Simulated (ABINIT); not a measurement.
The system is HgS.

```
Hg S
1.0
     0.00000    2.92585    2.92585
     2.92585    0.00000    2.92585
     2.92585    2.92585    0.00000
Hg S
1 1
Direct
  0.00000 0.00000 0.00000
  0.75000 0.75000 0.75000
```

Measurements of this composition are mostly on another form, of space group No. 152.

Base run:

```yaml
Program: ABINIT 10.8.3 (patched build)
Functional: PBE
Potentials_or_basis: JTH PAW PBE v2.0
Cutoff: 544 eV
k_mesh: 8 × 8 × 8
Occupations: fermi-dirac, width 0.05 eV
Spin: no spin polarisation
```

Its results: band gap on the k mesh none (metal or under the smearing width); pressure 4.3 GPa.

**Question.** The run is repeated on the same cell with these changes: spin from no spin polarisation to spin-orbit coupling, no magnetisation. What comes out?

**Answer.** Band gap on the k mesh 0.12 eV, direct; pressure 3.7 GPa.

Caveats: spin-orbit coupling is left out, which moves the levels of the heavy elements (some runs).

Wall time of the runs with 2 atoms in the input: PBE band structure, 77 s; PBE band structure with spin-orbit coupling, 9.2 min. They ran on one thread of Intel Xeon Platinum 8488C (Sapphire Rapids). The times give a sense of scale, and aren't a controlled comparison. The hosts were shared with other jobs.
